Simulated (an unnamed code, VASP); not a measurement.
# Cd4Te3Se (CdSe0.29Te0.71, zincblende): VASP beside the unnamed code

Aim: how closely do two programs agree when they are given the same cell, functional and k mesh? The cell is invented: As first built, before any earlier steps moved the atoms or strained the cell (in the runner's words): 1x1x1 conventional cells of the CdTe type (8 atoms: 1 Se, 4 Cd, 3 Te); Te/Se share their sites, the best of 600 random draws by like-pair counts in two shells; start lattice by linear mixing of the end members' cells; atoms moved at random by 0.02 A. It may not be a known or stable phase. The cell is taken from a series of runs on this material, whose earlier steps may have relaxed, scaled, displaced or heated it; both programs get it as it stands.

Method: plane waves, with VASP 6.6.1 beside it; HSE06, in the unnamed code.

## Step 1: Set-up

It takes space group P-43m (No. 215, cubic). Conventional cell: a = 6.516 Å, b = 6.516 Å, c = 6.516 Å, α = 90.00°, β = 90.00°, γ = 90.00°. Nearest to Se lie 4 Cd at 2.72 to 2.73 Å. Nearest to Cd lie 1 Se at 2.72 Å and 3 Te at 2.86 Å. Nearest to Te lie 4 Cd at 2.86 Å. It derives from CdTe. Farther neighbours and most contacts between anions are not listed. That group holds within 0.01 Å; judged at 0.001 Å it is P1 (No. 1).

Structure file:

```xyz
8
Lattice="6.5191 0.0013 0.0010 0.0013 6.5110 0.0008 0.0010 0.0008 6.5193" Properties=species:S:1:pos:R:3 pbc="T T T"
Se    1.6228    1.6322    4.8913
Cd    0.0515    0.0609    6.4679
Cd    0.0482    3.2045    3.3183
Cd    3.1964    0.0601    3.3188
Cd    3.1978    3.2028    6.4639
Te    1.6257    4.8860    1.6331
Te    4.8820    1.6328    1.6335
Te    4.8845    4.8897    4.8949
```

## Step 2: VASP: single point, HSE06

A single point takes one fixed geometry, so differences don't come from the geometry; what else differs is listed under the comparison.

Lines of VASP's logs that name or quote its potential files are left out.

The run reads the wave functions of an earlier VASP run, which isn't shown here.

INCAR reads:

```
SYSTEM = Cd4Te3Se
PREC = Accurate
ENCUT = 400
EDIFF = 1E-06
NELM = 100
ISMEAR = -1
SIGMA = 0.01
LREAL = .FALSE.
ALGO = Normal
LHFCALC = .TRUE.
AEXX = 0.25
GGA = PE
HFSCREEN = 0.208
LASPH = .TRUE.
NBANDS = 44
PRECFOCK = Fast
LORBIT = 11
LWAVE = .FALSE.
LCHARG = .FALSE.
NCORE = 8
ISIF = 2
```

POSCAR reads:

```
Cd4Te3Se
1.0
    6.5190500000      0.0013100000      0.0010200000
    0.0013100000      6.5109700000      0.0007600000
    0.0010200000      0.0007600000      6.5193200000
Se Cd Te
1 4 3
Direct
    0.2487700000      0.2505500000      0.7502100000
    0.0077500000      0.0092400000      0.9921100000
    0.0072200000      0.4921100000      0.5089400000
    0.4902400000      0.0090800000      0.5090000000
    0.4902800000      0.4917000000      0.9913700000
    0.2491900000      0.7503500000      0.2503700000
    0.7488000000      0.2506000000      0.2504200000
    0.7489900000      0.7507600000      0.7506300000
```

KPOINTS reads:

```
Automatic mesh
0
Gamma
2 2 2
0 0 0
```

PAW data sets: Se, Cd and Te (PBE family, release 64).

Run with:

```sh
> mpirun -np 8 vasp_std
```

Numbers of over 12 decimals in the logs are rounded to 6 here.

What it wrote:

```text
[banner, memory and clock lines left out]
running    8 mpi-ranks, on    1 nodes
 distrk:  each k-point on    8 cores,    1 groups
 distr:  one band on    8 cores,    1 groups

 POSCAR found type information on POSCAR SeCdTe
 POSCAR found :  3 types and       8 ions
|                                                                             |
|           W    W    AA    RRRRR   N    N  II  N    N   GGGG   !!!           |
|           W    W   A  A   R    R  NN   N  II  NN   N  G    G  !!!           |
|           W    W  A    A  R    R  N N  N  II  N N  N  G       !!!           |
|           W WW W  AAAAAA  RRRRR   N  N N  II  N  N N  G  GGG   !            |
|           WW  WW  A    A  R   R   N   NN  II  N   NN  G    G                |
|           W    W  A    A  R    R  N    N  II  N    N   GGGG   !!!           |
|                                                                             |
|     For optimal performance we recommend to set                             |
|       NCORE = 2 up to number-of-cores-per-socket                            |
|     NCORE specifies how many cores store one orbital (NPAR=cpu/NCORE).      |
|     This setting can greatly improve the performance of VASP for DFT.       |
|     The default, NCORE=1 might be grossly inefficient on modern             |
|     multi-core architectures or massively parallel machines. Do your        |
|     Unfortunately you need to use the default for GW and RPA                |
|     calculations (for HF NCORE is supported but not extensively tested      |
|     yet).                                                                   |
|                                                                             |

 LDA part: xc-table for (Slater+PW92), standard interpolation
 found WAVECAR, reading the header
 POSCAR, INCAR and KPOINTS ok, starting setup
 FFT: planning ... GRIDC
 FFT: planning ... GRID_SOFT
 FFT: planning ... GRID
 reading WAVECAR
 the WAVECAR file was read successfully
 initial charge from wavefunction
 entering main loop
       N       E                     dE             d eps       ncg     rms          rms(c)
DAV:   1    -0.246342891926E+02   -0.24634E+02   -0.41689E+00   704   0.104E+01    0.157E+01
DAV:   2    -0.246656727022E+02   -0.31384E-01   -0.22944E-01   740   0.332E+00    0.105E+01
DAV:   3    -0.246611293402E+02    0.45434E-02   -0.17440E-02   852   0.936E-01    0.662E+00
DAV:   4    -0.246597584393E+02    0.13709E-02   -0.19530E-03   788   0.267E-01    0.400E+00
DAV:   5    -0.246594122789E+02    0.34616E-03   -0.45581E-04   724   0.103E-01    0.240E+00
DAV:   6    -0.246593187738E+02    0.93505E-04   -0.93166E-05   768   0.480E-02    0.144E+00
DAV:   7    -0.246592904660E+02    0.28308E-04   -0.20613E-05   736   0.240E-02    0.858E-01
DAV:   8    -0.246592837145E+02    0.67515E-05   -0.63103E-06   648   0.131E-02    0.512E-01
DAV:   9    -0.246592831061E+02    0.60840E-06   -0.20639E-06   544   0.755E-03
   1 F= -.24659283E+02 E0= -.24659283E+02  d E =-.984325E-11
```

Hardware: 8 MPI ranks of AMD EPYC 7R43 (Zen 3), shared host.

Parts of OUTCAR (step 2):

```text
ion  position               nearest neighbor table
   1  0.249  0.251  0.750-   4 2.72   5 2.72   2 2.72   3 2.73
   2  0.008  0.009  0.992-   1 2.72   6 2.86   7 2.86   8 2.86
   3  0.007  0.492  0.509-   1 2.73   8 2.85   6 2.86   7 2.86
   4  0.490  0.009  0.509-   1 2.72   8 2.86   7 2.86   6 2.86
   5  0.490  0.492  0.991-   1 2.72   8 2.86   6 2.86   7 2.86
   6  0.249  0.750  0.250-   2 2.86   5 2.86   4 2.86   3 2.86
   7  0.749  0.251  0.250-   2 2.86   4 2.86   5 2.86   3 2.86
   8  0.749  0.751  0.751-   3 2.85   5 2.86   4 2.86   2 2.86

  LATTYP: Found a triclinic cell.
 ALAT       =     6.5190502114
 B/A-ratio  =     1.4130531838
 C/A-ratio  =     1.0000414037
 COS(alpha) =     0.0000565450
 COS(beta)  =     0.0003129460
 COS(gamma) =     0.7074031914

 Subroutine GETGRP returns: Found  1 space group operations
 (whereof  1 operations were pure point group operations)

The static configuration has the point symmetry C_1 .

 Found      8 irreducible k-points:

   k-points           NKPTS =      8   k-points in BZ     NKDIM =      8   number of bands    NBANDS=     44

   dimension x,y,z NGX =    48 NGY =   42 NGZ =   48
   dimension x,y,z NGXF=    96 NGYF=   84 NGZF=   96

   ENCUT  =  400.0 eV  29.40 Ry    5.42 a.u.  10.63 10.62 10.63*2*pi/ulx,y,z

   NELECT =      72.0000    total number of electrons

 k-points in reciprocal lattice and weights: Automatic mesh
   0.00000000  0.00000000  0.00000000       0.125
   0.50000000  0.00000000 -0.00000000       0.125
  -0.00000000  0.50000000 -0.00000000       0.125
   0.50000000  0.50000000  0.00000000       0.125
   0.00000000  0.00000000  0.50000000       0.125
   0.50000000  0.00000000  0.50000000       0.125
  -0.00000000  0.50000000  0.50000000       0.125
   0.50000000  0.50000000  0.50000000       0.125

  exchange ACFDT corr.  =         0.00000000  see jH, gK, PRB 81, 115126

 average (electrostatic) potential at core
       1 -52.3091       2 -33.2619       3 -33.2616       4 -33.2618       5 -33.2622
       6 -88.0580       7 -88.0573       8 -88.0581

 E-fermi :   1.2789

 k-point     1 :       0.0000    0.0000    0.0000
  band No.  band energies     occupation
    ...
     32      -0.6588      2.00000
     33      -0.6576      2.00000
     34       1.0400      2.00000
     35       1.0414      2.00000
     36       1.0450      2.00000
     37       2.3199      0.00000
     38       4.4954      0.00000
     39       4.4981      0.00000
     40       4.7038      0.00000
     41       4.7308      0.00000
    ...

 k-point     2 :       0.5000    0.0000   -0.0000
  band No.  band energies     occupation
    ...
     32      -0.9935      2.00000
     33      -0.1701      2.00000
     34      -0.1687      2.00000
     35       0.1968      2.00000
     36       0.1983      2.00000
     37       4.7499      0.00000
     38       4.8108      0.00000
     39       5.2388      0.00000
     40       5.3375      0.00000
     41       6.1939      0.00000
    ...

 k-point     3 :      -0.0000    0.5000   -0.0000
  band No.  band energies     occupation
    ...
     32      -0.9947      2.00000
     33      -0.1736      2.00000
     34      -0.1718      2.00000
     35       0.1924      2.00000
     36       0.1944      2.00000
     37       4.7473      0.00000
     38       4.8119      0.00000
     39       5.2335      0.00000
     40       5.3350      0.00000
     41       6.2021      0.00000
    ...

  Total       -2.1716959     -2.1289564     -2.1735109     -0.0159864     -0.0049792     -0.0131904
  in kB      -12.5741122    -12.3266502    -12.5846207     -0.0925610     -0.0288297     -0.0763723
  external PRESSURE =     -12.4951277 kB  Pullay stress =       0.0000000 kB

  energy-cutoff  :      400.00
  volume of cell :      276.71
      direct lattice vectors                 reciprocal lattice vectors
     6.519050000  0.001310000  0.001020000     0.153396594 -0.000030860 -0.000023997
     0.001310000  6.510970000  0.000760000    -0.000030860  0.153586955 -0.000017900
     0.001020000  0.000760000  6.519320000    -0.000023997 -0.000017900  0.153390237

 POSITION                                       TOTAL-FORCE (eV/Angst)
 -----------------------------------------------------------------------------------
      1.62284      1.63222      4.89130        -0.000038      0.000254      0.002092
      0.05155      0.06093      6.46790        -0.013270     -0.013970      0.010640
      0.04823      3.20451      3.31832        -0.010512      0.012418     -0.013561
      3.19643      0.06015      3.31884         0.013130     -0.013328     -0.012419
      3.19782      3.20284      6.46393         0.011993      0.012458      0.013082
      1.62572      4.88602      1.63307        -0.003698      0.001589      0.001176
      4.88205      1.63282      1.63352         0.001636      0.000087      0.000192
      4.88445      4.88973      4.89493         0.000759      0.000491     -0.001203
 -----------------------------------------------------------------------------------
    total drift:                               -0.000720     -0.000232      0.000257

  FREE ENERGIE OF THE ION-ELECTRON SYSTEM (eV)
  ---------------------------------------------------
  free  energy   TOTEN  =       -24.6592831061 eV

  energy  without entropy=      -24.6592831061  energy(sigma->0) =      -24.65928311

 total charge
# of ion       s       p       d       tot
------------------------------------------
    1        1.449   2.414   0.015   3.879
    2        0.417   0.279   9.579  10.275
    3        0.417   0.279   9.579  10.275
    4        0.417   0.279   9.579  10.275
    5        0.417   0.279   9.579  10.275
    6        1.305   2.218   0.016   3.540
    7        1.305   2.218   0.016   3.540
    8        1.305   2.218   0.016   3.540
--------------------------------------------------
tot          7.033  10.186  38.380  55.599

[... 3 further parts left out ...]
```

The k-mesh is coarse for exact exchange; levels may shift by about 0.1 eV on a finer one.

[end of part 1 of 2]

[Lines on the potential files, build, host, timing and source positions are cut from VASP's logs without a mark.]

[Logs are printed without paths, hosts, clocks, repeated set-up lines and the standing remarks that a program may print on its own settings, such as how far it seeks lower states.]

[Hosts, paths, dates, database ids (printed as entryN), source tags and the programs' standing remarks are cut or masked in the printed files.]

[VASP runs that did not converge can be left out without a line of their own.]
